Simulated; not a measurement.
MgSe: what symmetry allows forces and stress to be

```yaml
crystal:
  lattice:
    - [4.25423, 0.00000, 0.00000]
    - [-2.12711, 3.68427, 0.00000]
    - [0.00000, 0.00000, 6.76736]
  atoms:
    - { symbol: Mg, position: [0.66667, 0.33333, 0.53499] }
    - { symbol: Mg, position: [0.33333, 0.66667, 0.03499] }
    - { symbol: Se, position: [0.66667, 0.33333, 0.84001] }
    - { symbol: Se, position: [0.33333, 0.66667, 0.34001] }
```

Level of theory: DFT PBEsol, scalar-relativistic, plane waves, PAW.

Cutoff 420 eV; k points 9×9×4 on the computed 4-atom cell (Γ-centred); Gaussian smearing, width 0.02 eV; no spin polarisation.

This distorted cell has space group P6_3mc, with 12 operations.

Problem. Without a calculation: in which directions can each atom feel a force?

Solution. A force must be left unchanged by every operation that keeps its atom in place, so it lies in the space that those operations leave fixed. Atoms that the group maps onto each other feel forces of one size.
```tsv
atom	site symmetry	operations at the site	equivalent to atom	allowed force (Cartesian)
Mg1	3m.	6	1	along (0.00, 0.00, 1.00)
Mg2	3m.	6	1	along (0.00, 0.00, 1.00)
Se3	3m.	6	3	along (0.00, 0.00, 1.00)
Se4	3m.	6	3	along (0.00, 0.00, 1.00)
```

That leaves 2 independent force components of 12, tied by 1 condition that the forces sum to zero, so 1 remains. A relaxation in this cell that keeps the symmetry moves the atoms in these directions alone.

Problem. And the stress tensor?

Solution. It must be invariant under the point group, which leaves 2 independent components: yz, xz, xy vanish; xx = yy.

Problem. Do the computed values obey this?

Solution. Yes. Forces (eV/Å):
```
Mg1  0.000  0.000 -6.610
Mg2  0.000  0.000 -6.610
Se3  0.000  0.000  6.610
Se4  0.000  0.000  6.610
```

Stress (GPa, compression positive, xx yy zz yz xz xy): -4.17 -4.17 32.59 0.00 0.00 0.00. The program imposes the same operations on density, forces and stress, so this confirms the analysis and is no independent test of the calculation.

This wurtzite form isn't the usual stable structure of the compound.

The PBEsol single point behind this (4 atoms in its input) needed 16 s on one thread (processor not recorded). The command was `dft run input.yaml --threads 1 --pin off --max-ram 1331MiB --backend cpu --events-out ev --progress --plain --runs-dir out`. The program was a development build.
